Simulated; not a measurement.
**TaCuN2 under changes of volume**

One of the cells (12.377 Å³/atom); the others are scaled copies at fixed shape and fractional positions:

```
CELL_PARAMETERS angstrom
1.56800 0.90529 5.81267
-1.56800 0.90529 5.81267
0.00000 -1.81057 5.81267
ATOMIC_POSITIONS crystal
Ta 0.50000 0.50000 0.50000
Cu 0.00000 0.00000 0.00000
N 0.88100 0.88100 0.88100
N 0.11900 0.11900 0.11900
```

| Item | Value |
| --- | --- |
| Program | unnamed code |
| Functional | PBEsol |
| Potentials or basis | all-electron LAPW, scalar-relativistic |
| Cutoff | 449 eV (chosen from the basis error) |
| Basis error allowed | 0.001 eV/atom |
| k mesh | 10 × 10 × 10 |
| Occupations | fermi-dirac, width 0.05 eV |
| Spin | no spin polarisation |

| volume (Å³/atom) | energy over the lowest point (meV/atom) | pressure (GPa) | gap on the mesh (eV) | largest force (eV/Å) |
| --- | --- | --- | --- | --- |
| 11.634 | 167.69 | 36.1 | 0.92 | 7.790 |
| 11.881 | ? | ? | ? | ? |
| 12.129 | 77.04 | 23.0 | 0.93 | 6.825 |
| 12.377 | 46.00 | 17.3 | 0.94 | 6.382 |
| 12.624 | 23.31 | 12.2 | 0.94 | 5.964 |
| 12.872 | 8.21 | 7.5 | 0.94 | 5.570 |
| 13.119 | 0.00 | 3.2 | 0.94 | 5.196 |

Question: What does the run at 11.881 Å³/atom give?

Answer: Energy over the lowest point 117.29 meV/atom; pressure 29.2 GPa; gap on the mesh 0.93 eV; largest force 7.293 eV/Å.

Worked out: A Birch-Murnaghan fit of order 3 (a polynomial in V^(-2/3)) to the other rows has its minimum at 13.32 Å³/atom, just outside them, with B0 = V·E''(V) = 201 GPa and B' = 4.1 at fixed shape and positions, which overstates the stiffness. It gives 117.39 meV/atom at 11.881 Å³/atom, against the run's 117.29, and -dE/dV = 29.2 GPa, against 29.2. A straight line through the other rows of the gap, of slope 0.173 eV per unit of ln V, gives 0.93 eV, against the run's 0.93.

Energies are extrapolated to zero smearing.

Caveats: spin-orbit coupling is left out, which moves the levels of the heavy elements; forces of over 1 eV/Å show positions far from the minimum, so gaps and moduli don't describe the material at rest.

A mesh can miss the band edges.

Run times: 7 timed runs behind this (PBEsol single point; inputs of 4 atoms) took 61 to 69 s of wall time each (median 66 s), on 2 threads of Intel Xeon Platinum 8375C (Ice Lake). Launch command: `dft run input.yaml --threads 2 --pin off --max-ram 8192MiB --backend cpu --events-out ev --progress --plain --runs-dir out`. The hosts were shared, and the program was a development build.
